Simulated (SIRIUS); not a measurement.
# NiS (P6_3/mmc) in SIRIUS: reference runs, part 4 of 4

SIRIUS 7.12.0. Earlier steps stand in the parts before.

## (6) Equation of state, PBEsol, collinear spin, ferromagnetic start, 13.83 Å³/atom (volume scaled by 1.02)

The input, sirius.json:

```json
{
  "control": {
    "processing_unit": "cpu",
    "std_evp_solver_name": "lapack",
    "gen_evp_solver_name": "lapack",
    "verbosity": 2,
    "print_forces": false,
    "ortho_rf": true,
    "use_second_variation": true,
    "rmt_max": 3.0,
    "num_bands_to_print": 24,
    "save_wf": true
  },
  "parameters": {
    "electronic_structure_method": "full_potential_lapwlo",
    "xc_functionals": ["XC_GGA_X_PBE_SOL", "XC_GGA_C_PBE_SOL"],
    "core_relativity": "dirac",
    "valence_relativity": "iora",
    "num_fv_states": 49,
    "smearing": "fermi_dirac",
    "smearing_width": 0.0018374661,
    "pw_cutoff": 21,
    "gk_cutoff": 3.96,
    "lmax_apw": 10,
    "lmax_rho": 8,
    "lmax_pot": 8,
    "num_mag_dims": 1,
    "auto_rmt": 0,
    "ngridk": [9, 9, 5],
    "shiftk": [0, 0, 0],
    "num_dft_iter": 80,
    "energy_tol": 1e-07,
    "density_tol": 1e-05,
    "use_symmetry": true
  },
  "settings": {"tol_ne": 1e-10},
  "iterative_solver": {"type": "exact"},
  "mixer": {"type": "anderson", "beta": 0.4, "max_history": 8},
  "unit_cell": {
    "lattice_vectors": [[6.5151762192, 0.0, 0.0], [-3.2575881096, 5.642308116, 0.0], [0.0, 0.0, 10.1579681784]],
    "atom_types": ["Ni", "S"],
    "atom_files": {"Ni": "Ni.json", "S": "S.json"},
    "atoms": {
      "Ni": [[0.0, 0.0, 0.5, 0.0, 0.0, 1.0], [0.0, 0.0, 0.0, 0.0, 0.0, 1.0]],
      "S": [[0.6666666667, 0.3333333333, 0.75, 0.0, 0.0, 0.0], [0.3333333333, 0.6666666667, 0.25, 0.0, 0.0, 0.0]]
    }
  }
}
```

The input, Ni.json:

```json
{
  "name": "nickel",
  "symbol": "Ni",
  "number": 28,
  "mass": 58.6934,
  "rmin": 1e-06,
  "rmt": 2.22,
  "nrmt": 800,
  "rinf": 14.89,
  "core": "1s2s2p",
  "valence": [
    {"basis": [{"enu": 0.07, "dme": 0, "n": 0, "auto": 0}, {"enu": 0.07, "dme": 1, "n": 0, "auto": 0}]},
    {"l": 0, "n": 1, "basis": [{"enu": 0.17, "dme": 0, "n": 0, "auto": 0}]},
    {"l": 1, "n": 2, "basis": [{"enu": 0.17, "dme": 0, "n": 0, "auto": 0}]},
    {"l": 2, "n": 3, "basis": [{"enu": 0.1591, "dme": 0, "n": 0, "auto": 0}]},
    {"l": 3, "n": 4, "basis": [{"enu": 0.17, "dme": 0, "n": 0, "auto": 0}]}
  ],
  "lo": [
    {"l": 0, "basis": [{"enu": 0.17, "dme": 0, "n": 0, "auto": 0}, {"enu": 0.17, "dme": 1, "n": 0, "auto": 0}]},
    {
      "l": 0,
      "basis": [{"enu": -3.6666, "dme": 0, "n": 3, "auto": 1}, {"enu": -3.6666, "dme": 1, "n": 3, "auto": 1}]
    },
    {
      "l": 0,
      "basis": [{"enu": -3.6666, "dme": 1, "n": 3, "auto": 1}, {"enu": 0.17, "dme": 0, "n": 0, "auto": 0}]
    },
    {"l": 0, "basis": [{"enu": 0.17, "dme": 0, "n": 0, "auto": 0}, {"enu": 3.4165, "dme": 0, "n": 0, "auto": 0}]},
    {"l": 1, "basis": [{"enu": 0.17, "dme": 0, "n": 0, "auto": 0}, {"enu": 0.17, "dme": 1, "n": 0, "auto": 0}]},
    {
      "l": 1,
      "basis": [{"enu": -2.2309, "dme": 0, "n": 3, "auto": 1}, {"enu": -2.2309, "dme": 1, "n": 3, "auto": 1}]
    },
    {
      "l": 1,
      "basis": [{"enu": -2.2309, "dme": 1, "n": 3, "auto": 1}, {"enu": 0.17, "dme": 0, "n": 0, "auto": 0}]
    },
    {"l": 1, "basis": [{"enu": 0.17, "dme": 0, "n": 0, "auto": 0}, {"enu": 3.9035, "dme": 0, "n": 0, "auto": 0}]},
    {
      "l": 2,
      "basis": [{"enu": 0.1591, "dme": 0, "n": 0, "auto": 0}, {"enu": 0.1591, "dme": 1, "n": 0, "auto": 0}]
    },
    {
      "l": 2,
      "basis": [{"enu": 0.1591, "dme": 1, "n": 0, "auto": 0}, {"enu": 0.1591, "dme": 2, "n": 0, "auto": 0}]
    },
    {
      "l": 2,
      "basis": [{"enu": 0.1591, "dme": 0, "n": 0, "auto": 0}, {"enu": 3.3244, "dme": 0, "n": 0, "auto": 0}]
    },
    {"l": 3, "basis": [{"enu": 0.17, "dme": 0, "n": 0, "auto": 0}, {"enu": 0.17, "dme": 1, "n": 0, "auto": 0}]},
    {"l": 3, "basis": [{"enu": 0.17, "dme": 0, "n": 0, "auto": 0}, {"enu": 3.7006, "dme": 0, "n": 0, "auto": 0}]}
  ],
  "free_atom": [... radial grid and density of the free atom, the start of the SCF ...]
}
```

The input, S.json:

```json
{
  "name": "sulphur",
  "symbol": "S",
  "number": 16,
  "mass": 32.065,
  "rmin": 1e-06,
  "rmt": 2.12,
  "nrmt": 800,
  "rinf": 13.52,
  "core": "1s",
  "valence": [
    {"basis": [{"enu": 0.07, "dme": 0, "n": 0, "auto": 0}, {"enu": 0.07, "dme": 1, "n": 0, "auto": 0}]},
    {"l": 0, "n": 1, "basis": [{"enu": 0.0334, "dme": 0, "n": 0, "auto": 0}]},
    {"l": 1, "n": 2, "basis": [{"enu": 0.17, "dme": 0, "n": 0, "auto": 0}]},
    {"l": 2, "n": 3, "basis": [{"enu": 0.17, "dme": 0, "n": 0, "auto": 0}]},
    {"l": 3, "n": 4, "basis": [{"enu": 0.17, "dme": 0, "n": 0, "auto": 0}]}
  ],
  "lo": [
    {
      "l": 0,
      "basis": [{"enu": 0.0334, "dme": 0, "n": 0, "auto": 0}, {"enu": 0.0334, "dme": 1, "n": 0, "auto": 0}]
    },
    {
      "l": 0,
      "basis": [{"enu": 0.0334, "dme": 1, "n": 0, "auto": 0}, {"enu": 0.0334, "dme": 2, "n": 0, "auto": 0}]
    },
    {
      "l": 0,
      "basis": [{"enu": -7.3063, "dme": 0, "n": 2, "auto": 1}, {"enu": -7.3063, "dme": 1, "n": 2, "auto": 1}]
    },
    {
      "l": 0,
      "basis": [{"enu": 0.0334, "dme": 0, "n": 0, "auto": 0}, {"enu": 2.7034, "dme": 0, "n": 0, "auto": 0}]
    },
    {"l": 1, "basis": [{"enu": 0.17, "dme": 0, "n": 0, "auto": 0}, {"enu": 0.17, "dme": 1, "n": 0, "auto": 0}]},
    {
      "l": 1,
      "basis": [{"enu": -5.3182, "dme": 0, "n": 2, "auto": 1}, {"enu": -5.3182, "dme": 1, "n": 2, "auto": 1}]
    },
    {
      "l": 1,
      "basis": [{"enu": -5.3182, "dme": 1, "n": 2, "auto": 1}, {"enu": 0.17, "dme": 0, "n": 0, "auto": 0}]
    },
    {"l": 1, "basis": [{"enu": 0.17, "dme": 0, "n": 0, "auto": 0}, {"enu": 4.264, "dme": 0, "n": 0, "auto": 0}]},
    {"l": 2, "basis": [{"enu": 0.17, "dme": 0, "n": 0, "auto": 0}, {"enu": 0.17, "dme": 1, "n": 0, "auto": 0}]},
    {"l": 2, "basis": [{"enu": 0.17, "dme": 1, "n": 0, "auto": 0}, {"enu": 0.17, "dme": 2, "n": 0, "auto": 0}]},
    {"l": 2, "basis": [{"enu": 0.17, "dme": 0, "n": 0, "auto": 0}, {"enu": 3.641, "dme": 0, "n": 0, "auto": 0}]},
    {"l": 3, "basis": [{"enu": 0.17, "dme": 0, "n": 0, "auto": 0}, {"enu": 0.17, "dme": 1, "n": 0, "auto": 0}]}
  ],
  "free_atom": [... radial grid and density of the free atom, the start of the SCF ...]
}
```

The input, sirius_start.json:

```json
{
  "control": {
    "processing_unit": "cpu",
    "std_evp_solver_name": "lapack",
    "gen_evp_solver_name": "lapack",
    "verbosity": 1,
    "print_forces": false,
    "ortho_rf": true,
    "use_second_variation": true,
    "rmt_max": 3.0,
    "num_bands_to_print": 24,
    "save_wf": false
  },
  "parameters": {
    "electronic_structure_method": "full_potential_lapwlo",
    "xc_functionals": ["XC_LDA_X", "XC_LDA_C_PW"],
    "core_relativity": "dirac",
    "valence_relativity": "iora",
    "num_fv_states": 49,
    "smearing": "fermi_dirac",
    "smearing_width": 0.0055123983,
    "pw_cutoff": 21,
    "gk_cutoff": 3.17,
    "lmax_apw": 10,
    "lmax_rho": 8,
    "lmax_pot": 8,
    "num_mag_dims": 1,
    "auto_rmt": 0,
    "ngridk": [4, 4, 2],
    "shiftk": [0, 0, 0],
    "num_dft_iter": 30,
    "energy_tol": 0.01,
    "density_tol": 0.05,
    "use_symmetry": true
  },
  "settings": {"tol_ne": 1e-10},
  "iterative_solver": {"type": "exact"},
  "mixer": {"type": "anderson", "beta": 0.4, "max_history": 8},
  "unit_cell": {
    "lattice_vectors": [[6.5151762192, 0.0, 0.0], [-3.2575881096, 5.642308116, 0.0], [0.0, 0.0, 10.1579681784]],
    "atom_types": ["Ni", "S"],
    "atom_files": {"Ni": "Ni.json", "S": "S.json"},
    "atoms": {
      "Ni": [[0.0, 0.0, 0.5, 0.0, 0.0, 1.0], [0.0, 0.0, 0.0, 0.0, 0.0, 1.0]],
      "S": [[0.6666666667, 0.3333333333, 0.75, 0.0, 0.0, 0.0], [0.3333333333, 0.6666666667, 0.25, 0.0, 0.0, 0.0]]
    }
  }
}
```

Potentials or basis: all-electron FP-LAPW, apw+lo standard.

Launch:

```bash
$ OMP_NUM_THREADS=2 sirius.scf --input=sirius_start.json --output=start.json
$ OMP_NUM_THREADS=2 sirius.scf --input=sirius.json --output=output.json --task=1
```

It took 2.5 min on 2 threads of Arm Neoverse V2, shared host; peak memory 1 GiB.

Results (log left out):

```yaml
Free_energy: -104390.9192 eV
Band_gap_on_the_k_mesh: none (metal or under the smearing width)
Net_moment: 0.00 μB per cell
All_electrons_inside_the_program's_atomic_spheres: Ni 26.85; S 14.25 (radii Ni 2.22, S 2.12 bohr)
```

## (7) Equation of state, PBEsol, collinear spin, ferromagnetic start, 14.10 Å³/atom (volume scaled by 1.04)

sirius.json: that of step 6 with these lines changed.

```diff
@@ -39,3 +39,3 @@
   "unit_cell": {
-    "lattice_vectors": [[6.5151762192, 0.0, 0.0], [-3.2575881096, 5.642308116, 0.0], [0.0, 0.0, 10.1579681784]],
+    "lattice_vectors": [[6.5574837438, 0.0, 0.0], [-3.2787418718, 5.6789475072, 0.0], [0.0, 0.0, 10.2239308589]],
     "atom_types": ["Ni", "S"],
```

Ni.json is that of step 6.

S.json is that of step 6.

sirius_start.json: that of step 6 with these lines changed.

```diff
@@ -39,3 +39,3 @@
   "unit_cell": {
-    "lattice_vectors": [[6.5151762192, 0.0, 0.0], [-3.2575881096, 5.642308116, 0.0], [0.0, 0.0, 10.1579681784]],
+    "lattice_vectors": [[6.5574837438, 0.0, 0.0], [-3.2787418718, 5.6789475072, 0.0], [0.0, 0.0, 10.2239308589]],
     "atom_types": ["Ni", "S"],
```

Launch:

```bash
$ OMP_NUM_THREADS=2 sirius.scf --input=sirius_start.json --output=start.json
$ OMP_NUM_THREADS=2 sirius.scf --input=sirius.json --output=output.json --task=1
```

Run time: 3.1 min. Hardware: 2 threads of Arm Neoverse V2, shared host; peak memory 1 GiB.

The run converged. Its results:

```
Free energy                                       : -104390.8401 eV
Band gap on the k mesh                            : none (metal or under the smearing width)
Net moment                                        : 0.00 μB per cell
All electrons inside the program's atomic spheres : Ni 26.83; S 14.23 (radii Ni 2.22, S 2.12 bohr)
```

## (8) Equation of state, PBEsol, collinear spin, ferromagnetic start, 14.38 Å³/atom (volume scaled by 1.06)

sirius.json: that of step 7 with these lines changed.

```diff
@@ -39,3 +39,3 @@
   "unit_cell": {
-    "lattice_vectors": [[6.5574837438, 0.0, 0.0], [-3.2787418718, 5.6789475072, 0.0], [0.0, 0.0, 10.2239308589]],
+    "lattice_vectors": [[6.5992522823, 0.0, 0.0], [-3.2996261412, 5.7151201225, 0.0], [0.0, 0.0, 10.2890531934]],
     "atom_types": ["Ni", "S"],
```

The input, Ni.json:

```json
{
  "name": "nickel",
  "symbol": "Ni",
  "number": 28,
  "mass": 58.6934,
  "rmin": 1e-06,
  "rmt": 2.22,
  "nrmt": 800,
  "rinf": 14.89,
  "core": "1s2s2p",
  "valence": [
    {"basis": [{"enu": 0.06, "dme": 0, "n": 0, "auto": 0}, {"enu": 0.06, "dme": 1, "n": 0, "auto": 0}]},
    {"l": 0, "n": 1, "basis": [{"enu": 0.16, "dme": 0, "n": 0, "auto": 0}]},
    {"l": 1, "n": 2, "basis": [{"enu": 0.16, "dme": 0, "n": 0, "auto": 0}]},
    {"l": 2, "n": 3, "basis": [{"enu": 0.1491, "dme": 0, "n": 0, "auto": 0}]},
    {"l": 3, "n": 4, "basis": [{"enu": 0.16, "dme": 0, "n": 0, "auto": 0}]}
  ],
  "lo": [
    {"l": 0, "basis": [{"enu": 0.16, "dme": 0, "n": 0, "auto": 0}, {"enu": 0.16, "dme": 1, "n": 0, "auto": 0}]},
    {
      "l": 0,
      "basis": [{"enu": -3.6766, "dme": 0, "n": 3, "auto": 1}, {"enu": -3.6766, "dme": 1, "n": 3, "auto": 1}]
    },
    {
      "l": 0,
      "basis": [{"enu": -3.6766, "dme": 1, "n": 3, "auto": 1}, {"enu": 0.16, "dme": 0, "n": 0, "auto": 0}]
    },
    {"l": 0, "basis": [{"enu": 0.16, "dme": 0, "n": 0, "auto": 0}, {"enu": 3.4065, "dme": 0, "n": 0, "auto": 0}]},
    {"l": 1, "basis": [{"enu": 0.16, "dme": 0, "n": 0, "auto": 0}, {"enu": 0.16, "dme": 1, "n": 0, "auto": 0}]},
    {
      "l": 1,
      "basis": [{"enu": -2.2409, "dme": 0, "n": 3, "auto": 1}, {"enu": -2.2409, "dme": 1, "n": 3, "auto": 1}]
    },
    {
      "l": 1,
      "basis": [{"enu": -2.2409, "dme": 1, "n": 3, "auto": 1}, {"enu": 0.16, "dme": 0, "n": 0, "auto": 0}]
    },
    {"l": 1, "basis": [{"enu": 0.16, "dme": 0, "n": 0, "auto": 0}, {"enu": 3.8935, "dme": 0, "n": 0, "auto": 0}]},
    {
      "l": 2,
      "basis": [{"enu": 0.1491, "dme": 0, "n": 0, "auto": 0}, {"enu": 0.1491, "dme": 1, "n": 0, "auto": 0}]
    },
    {
      "l": 2,
      "basis": [{"enu": 0.1491, "dme": 1, "n": 0, "auto": 0}, {"enu": 0.1491, "dme": 2, "n": 0, "auto": 0}]
    },
    {
      "l": 2,
      "basis": [{"enu": 0.1491, "dme": 0, "n": 0, "auto": 0}, {"enu": 3.3144, "dme": 0, "n": 0, "auto": 0}]
    },
    {"l": 3, "basis": [{"enu": 0.16, "dme": 0, "n": 0, "auto": 0}, {"enu": 0.16, "dme": 1, "n": 0, "auto": 0}]},
    {"l": 3, "basis": [{"enu": 0.16, "dme": 0, "n": 0, "auto": 0}, {"enu": 3.6906, "dme": 0, "n": 0, "auto": 0}]}
  ],
  "free_atom": [... radial grid and density of the free atom, the start of the SCF ...]
}
```

The input, S.json:

```json
{
  "name": "sulphur",
  "symbol": "S",
  "number": 16,
  "mass": 32.065,
  "rmin": 1e-06,
  "rmt": 2.12,
  "nrmt": 800,
  "rinf": 13.52,
  "core": "1s",
  "valence": [
    {"basis": [{"enu": 0.06, "dme": 0, "n": 0, "auto": 0}, {"enu": 0.06, "dme": 1, "n": 0, "auto": 0}]},
    {"l": 0, "n": 1, "basis": [{"enu": 0.0234, "dme": 0, "n": 0, "auto": 0}]},
    {"l": 1, "n": 2, "basis": [{"enu": 0.16, "dme": 0, "n": 0, "auto": 0}]},
    {"l": 2, "n": 3, "basis": [{"enu": 0.16, "dme": 0, "n": 0, "auto": 0}]},
    {"l": 3, "n": 4, "basis": [{"enu": 0.16, "dme": 0, "n": 0, "auto": 0}]}
  ],
  "lo": [
    {
      "l": 0,
      "basis": [{"enu": 0.0234, "dme": 0, "n": 0, "auto": 0}, {"enu": 0.0234, "dme": 1, "n": 0, "auto": 0}]
    },
    {
      "l": 0,
      "basis": [{"enu": 0.0234, "dme": 1, "n": 0, "auto": 0}, {"enu": 0.0234, "dme": 2, "n": 0, "auto": 0}]
    },
    {
      "l": 0,
      "basis": [{"enu": -7.3163, "dme": 0, "n": 2, "auto": 1}, {"enu": -7.3163, "dme": 1, "n": 2, "auto": 1}]
    },
    {
      "l": 0,
      "basis": [{"enu": 0.0234, "dme": 0, "n": 0, "auto": 0}, {"enu": 2.6934, "dme": 0, "n": 0, "auto": 0}]
    },
    {"l": 1, "basis": [{"enu": 0.16, "dme": 0, "n": 0, "auto": 0}, {"enu": 0.16, "dme": 1, "n": 0, "auto": 0}]},
    {
      "l": 1,
      "basis": [{"enu": -5.3282, "dme": 0, "n": 2, "auto": 1}, {"enu": -5.3282, "dme": 1, "n": 2, "auto": 1}]
    },
    {
      "l": 1,
      "basis": [{"enu": -5.3282, "dme": 1, "n": 2, "auto": 1}, {"enu": 0.16, "dme": 0, "n": 0, "auto": 0}]
    },
    {"l": 1, "basis": [{"enu": 0.16, "dme": 0, "n": 0, "auto": 0}, {"enu": 4.254, "dme": 0, "n": 0, "auto": 0}]},
    {"l": 2, "basis": [{"enu": 0.16, "dme": 0, "n": 0, "auto": 0}, {"enu": 0.16, "dme": 1, "n": 0, "auto": 0}]},
    {"l": 2, "basis": [{"enu": 0.16, "dme": 1, "n": 0, "auto": 0}, {"enu": 0.16, "dme": 2, "n": 0, "auto": 0}]},
    {"l": 2, "basis": [{"enu": 0.16, "dme": 0, "n": 0, "auto": 0}, {"enu": 3.631, "dme": 0, "n": 0, "auto": 0}]},
    {"l": 3, "basis": [{"enu": 0.16, "dme": 0, "n": 0, "auto": 0}, {"enu": 0.16, "dme": 1, "n": 0, "auto": 0}]}
  ],
  "free_atom": [... radial grid and density of the free atom, the start of the SCF ...]
}
```

sirius_start.json: that of step 7 with these lines changed.

```diff
@@ -39,3 +39,3 @@
   "unit_cell": {
-    "lattice_vectors": [[6.5574837438, 0.0, 0.0], [-3.2787418718, 5.6789475072, 0.0], [0.0, 0.0, 10.2239308589]],
+    "lattice_vectors": [[6.5992522823, 0.0, 0.0], [-3.2996261412, 5.7151201225, 0.0], [0.0, 0.0, 10.2890531934]],
     "atom_types": ["Ni", "S"],
```

Launch:

```bash
$ OMP_NUM_THREADS=2 sirius.scf --input=sirius_start.json --output=start.json
$ OMP_NUM_THREADS=2 sirius.scf --input=sirius.json --output=output.json --task=1
```

Wall time 2.7 min (2 threads of Arm Neoverse V2, shared host); peak memory 1 GiB.

The run converged. Its results:

- Free energy: -104390.7482 eV
- Band gap on the k mesh: none (metal or under the smearing width)
- Net moment: 0.00 μB per cell
- All electrons inside the program's atomic spheres: Ni 26.80; S 14.22 (radii Ni 2.22, S 2.12 bohr)

## (9) Equation of state, PBEsol, collinear spin, ferromagnetic start

Potentials or basis: all-electron FP-LAPW, apw+lo standard.

No new run: the results of the series are fitted here.

Results:

```
Equilibrium volume                        : 12.75 Å³/atom (rough: see the caveat)
Bulk modulus at fixed shape and positions : 159 GPa (rough)
```

Energy against volume, from the lowest point:
| volume (Å³/atom) | energy (meV/atom) |
| --- | --- |
| 12.749 | 0.00 |
| 13.020 | 2.82 |
| 13.291 | 10.58 |
| 13.562 | 23.02 |
| 13.834 | 39.34 |
| 14.105 | 59.12 |
| 14.376 | 82.09 |

Caveat: the minimum lies near or beyond the end of the volumes run; the cell was scaled at fixed shape and fractional positions, which overstates the stiffness of a crystal with free parameters, most of all of layers and chains.
